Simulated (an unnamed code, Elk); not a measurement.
**Cu L3-edge absorption of Cu**

```xyz
1
Lattice="0.0000 1.8075 1.8075 1.8075 0.0000 1.8075 1.8075 1.8075 0.0000" Properties=species:S:1:pos:R:3 pbc="T T T"
Cu    0.0000    0.0000    0.0000
```

The cell is COD entry 5000216, as deposited and not checked against the literature; nothing was relaxed.

Method: DFT, PBE, all-electron APW+lo, Dirac cores, scalar-relativistic bands with second-variational spin-orbit coupling in Elk 11.2.3 with local patches.

Sampling and basis: a Γ-centred 16×16×16 k mesh, Fermi–Dirac smearing of 0.272 eV, R·Kmax = 8 on the mean sphere radius, lmax = 10, no spin polarisation; the unnamed code's LAPW agrees with Elk's plain run of this crystal in finding no gap (where the two part, Elk's levels and gaps are left out); second-variational spin–orbit splittings of p shells run somewhat low.

The Cu 2p shell is put among the bands by a local orbital, and Im ε is summed over dipole transitions between independent particles: no core hole and no many-body shifts, Lorentzian width 0.27 eV, then smoothed by a Gaussian of σ = 0.45 eV. The mean is that of the xx, yy and zz components. Energies count from the threshold (the core level to the lowest empty state), 908 eV on the Kohn–Sham scale; measured edges lie higher. Transitions from the deeper spin–orbit partner start 20.2 eV higher and lie outside the range shown. Heights depend on the basis, and the smearing of the occupations adds weight just under the threshold. Peak positions grow less certain, by 1 to 2 eV, past some 12 eV over an onset, and fine ripples come from the finite k mesh.

Intensity scaled to 100 at the maximum of the mean:

```csv
E − threshold (eV),mean
-1.4,16
-0.6,41
0.2,81
1.0,100
1.8,87
2.6,73
3.4,70
4.2,88
5.0,86
5.8,76
6.6,73
7.4,78
8.1,86
8.9,82
9.7,77
10.5,75
11.3,70
12.1,68
12.9,65
13.7,64
14.5,60
15.3,57
16.1,54
16.9,52
17.7,56
```

**Question.** List the distinct peaks of the mean spectrum (prominence of 5 units or more within this range), on the full energy grid.

**Answer.** 1.0 eV (100), 4.6 eV (90), 8.1 eV (86).

Wall time: unnamed code, 33 s, on one thread of Arm Neoverse V2 or Intel Xeon Platinum 8259CL (Skylake/Cascade Lake), where recorded. Some hosts were shared, so the times are rough. The unnamed code was a development build.
